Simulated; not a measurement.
# ThGe2: relax at fixed volume, PBE (computed with an electronic-structure code, plane waves, PAW)

Command:

```bash
dft run input.yaml --threads 8 --pin off --max-ram 12288MiB --backend cpu --events-out ev --progress --plain --runs-dir out
```

input.yaml:

```yaml
crystal:
  lattice:
    - [2.0303652694, -8.387210535, 0.0]
    - [2.0303652694, 8.387210535, 0.0]
    - [0.0, 0.0, 4.1566683489]
  atoms:
    - { symbol: Ge, position: [0.2985529444, 0.7014470556, 0.5] }
    - { symbol: Ge, position: [0.7014470556, 0.2985529444, 0.5] }
    - { symbol: Ge, position: [0.5, 0.5, 0.0] }
    - { symbol: Ge, position: [0.0, 0.0, 0.5] }
    - { symbol: Th, position: [0.1386028582, 0.8613971418, 0.0] }
    - { symbol: Th, position: [0.8613971418, 0.1386028582, 0.0] }
basis:
  ecutwfc: 420
  ecutrho_ratio: 4
kpoints:
  mp_grid: { grid: [6, 6, 6] }
hamiltonian:
  xc: pbe
scf:
  occupations: { method: gaussian, width: 0.05 }
output:
  forces: true
  stress: true
  eigenvalues: true
relax:
  f_tol: 0.01
  max_steps: 40
  cell: { stress_tol: 0.1, fix: [volume] }
```

Problem. What does this run give?

Solution. gap on the mesh zero (metallic on this mesh); pressure 0.1 GPa; final cell a = 8.596 Å, b = 8.596 Å, c = 4.172 Å, α = 90.00°, β = 90.00°, γ = 152.66°.

Output (shortened):

```
Engine: dft, aarch64-unknown-linux-gnu
Crystal: 6 atoms, lattice volume = 141.569 Å³
Basis set: ecut = 420 eV, 2755 PW (Γ), FFT grids on a1+a2, a2, a3, exchange–correlation on 60×120×60 points (8 copies of the dense FFT grid, shifted against one another)
Bands: 48, of which v1, the nominal top of the filled ones, is band 40 counted from 1 (39 counted from 0)
Symmetry: 8 space group operations
Space group: Cmmm (ITA 65), of the structure as read, at distance tolerance 5.2e-5 Å
k-points: 52 of 216
Initial wavefunctions: pseudopotential atomic-orbital guess
Functional: x = pbe(κ = 0.804, μ = 0.2195149727645171), c = pbe(β = 0.06672455060314922)
[…]
  atom   3  Ge     0.00000000     0.00000000     0.00000000
  atom   4  Ge    -0.00000000     0.00000000     0.00000000
  atom   5  Th     0.00000000     0.00095101     0.00000000
  atom   6  Th    -0.00000000    -0.00095101    -0.00000000
--- Stress (GPa, compression-positive) ---
        0.097469       0.000000       0.000000
        0.000000       0.069575       0.000000
        0.000000       0.000000       0.077522
  P = ⅓ Tr σ = 0.0815 GPa (0.815 kbar)
--- Relaxed structure (3 steps of the walk, 2 accepted, 1 SCFs on fresh bases) ---
  F+E_penalty+E_count = -43651.05032759 eV   max|allowed force component| = 4.245e-3 eV/Å   (the final SCF, on the basis selected at the relaxed cell)
  cell:  # Å, volume = 141.5687 Å³
    - [2.0312311877761866, -8.35237461751505, 2.4550698363110615e-36]
    - [2.0312311877761866, 8.35237461751505, -1.525118512383421e-34]
    - [-1.53601985611178e-34, -3.84004964027945e-35, 4.172225510775865]
  atoms:
    - { symbol: Ge, position: [0.29845190558045886, 0.7015480944195411, 0.5] }
    - { symbol: Ge, position: [0.7015480944195411, 0.29845190558045886, 0.5] }
    - { symbol: Ge, position: [0.5, 0.5, -2.6727647100921956e-51] }
    - { symbol: Ge, position: [1.5265974444170853e-36, 1.8853896227637874e-36, 0.5] }
    - { symbol: Th, position: [0.13788665239310127, 0.8621133476068987, 0.0] }
    - { symbol: Th, position: [0.8621133476068987, 0.13788665239310127, 2.0045735325691467e-51] }
```

Time: 16 s on 8 threads of Arm Neoverse V1 (shared host), peak memory 0.85 GiB.

Caveats: its cell was relaxed in this study with PBE, without a dispersion term; spin–orbit coupling is left out; the structure was taken from the Materials Project database, whose cells are computed, and wasn't matched to a measured crystal.
